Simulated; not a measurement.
Crystal: In2Au.

```
Au In
1.0
     0.00000    3.25100    3.25100
     3.25100    0.00000    3.25100
     3.25100    3.25100    0.00000
Au In
1 2
Direct
  0.00000 0.00000 0.00000
  0.75000 0.75000 0.75000
  0.25000 0.25000 0.25000
```

```yaml
Program: an electronic-structure code
Task: single point
Functional: PBE
Potentials_or_basis: all-electron LAPW, scalar-relativistic
Cutoff: 259 eV (chosen from the basis error)
Basis_error_allowed: 0.001 eV/atom
k_mesh: 7 × 7 × 7
Occupations: fermi-dirac, width 0.05 eV
Spin: no spin polarisation
```

On this cell: pressure 6.0 GPa; largest force zero by symmetry; band gap on the k mesh none (metal or under the smearing width).

The same run follows on a disturbed copy (atoms moved at random, drawn with an rms of 0.05 Å):

```
CELL_PARAMETERS angstrom
0.00000 3.25100 3.25100
3.25100 0.00000 3.25100
3.25100 3.25100 0.00000
ATOMIC_POSITIONS crystal
Au 0.00389 0.00091 0.00523
In 0.74586 0.76692 0.74281
In 0.24729 0.24960 0.23844
```

Q: What does the disturbed cell give?

A: The energy (extrapolated to zero smearing) moves by +10.9 meV/atom; pressure 6.4 GPa; largest force 0.547 eV/Å; band gap on the k mesh none (metal or under the smearing width).

Forces in eV/Å, atoms in the order of the input:
```
Au  -0.212 -0.499 -0.071
In  -0.128  0.199 -0.160
In   0.340  0.300  0.231
```

Stress tensor (GPa, compression positive):
```
6.45 0.85 0.17
0.85 6.21 1.00
0.17 1.00 6.44
```

Run times: of two timed runs behind this (PBE single point; inputs of 3 atoms), the shorter took 10 s of wall time and the longer 2.6 min, on 2 threads of Arm Neoverse V2. Launch command: `dft run input.yaml --threads 2 --pin off --max-ram 6144MiB --backend cpu --events-out ev --progress --plain --runs-dir out`. The hosts were shared, and the program was a development build.
